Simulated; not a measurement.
The system is GdPd3.

```
CELL_PARAMETERS angstrom
4.08000 0.00000 0.00000
0.00000 4.08000 0.00000
0.00000 0.00000 4.08000
ATOMIC_POSITIONS crystal
Gd 0.00000 0.00000 0.00000
Pd 0.50000 0.50000 0.00000
Pd 0.50000 0.00000 0.50000
Pd 0.00000 0.50000 0.50000
```

Base run:

```yaml
Program: an electronic-structure code
Functional: RPBE
Potentials_or_basis: built-in PAW
Cutoff: "420 eV (not typed: the program's choice for these potentials)"
k_mesh: 7 × 7 × 7
Occupations: fermi-dirac, width 0.05 eV
Spin: collinear spin, ferromagnetic start
Starting_moments: "[7.0, 0.0, 0.0, 0.0] μB"
```

Its results: band gap on the k mesh none (metal or under the smearing width); pressure 10.7 GPa; net moment 7.04 μB per cell; site moments Gd +6.93; Pd +0.01 μB.

The run is repeated on the same cell with these changes: functional from RPBE to PBE; cutoff from 420 eV (not typed: the program's choice for these potentials) to 350 eV. What comes out?

Band gap on the k mesh none (metal or under the smearing width); pressure 6.8 GPa; net moment 7.04 μB per cell; site moments Gd +6.92; Pd +0.01 μB.

PBE binds more tightly than RPBE, so the same cell stands under less pressure.

Caveats: spin-orbit coupling is left out, which moves the levels of the heavy elements; without U or exact exchange the f levels are misplaced, which can shift volumes; the PAW data sets come from PBE, with cores solved anew for the run's functional, which leaves a small shift of forces and pressure (some runs); the cutoff lies under the one recommended for these potentials (some runs).

Wall time of the runs with 4 atoms in the input: PBE single point, 6.2 s; RPBE band structure, 14 s. They ran on 2 threads of Arm Neoverse V1. Launch command: `dft run input.yaml --threads 2 --pin off --max-ram 5120MiB --backend cpu --events-out ev --progress --plain --runs-dir out`. The times give a sense of scale, and aren't a controlled comparison. The hosts were shared, and the program was a development build.
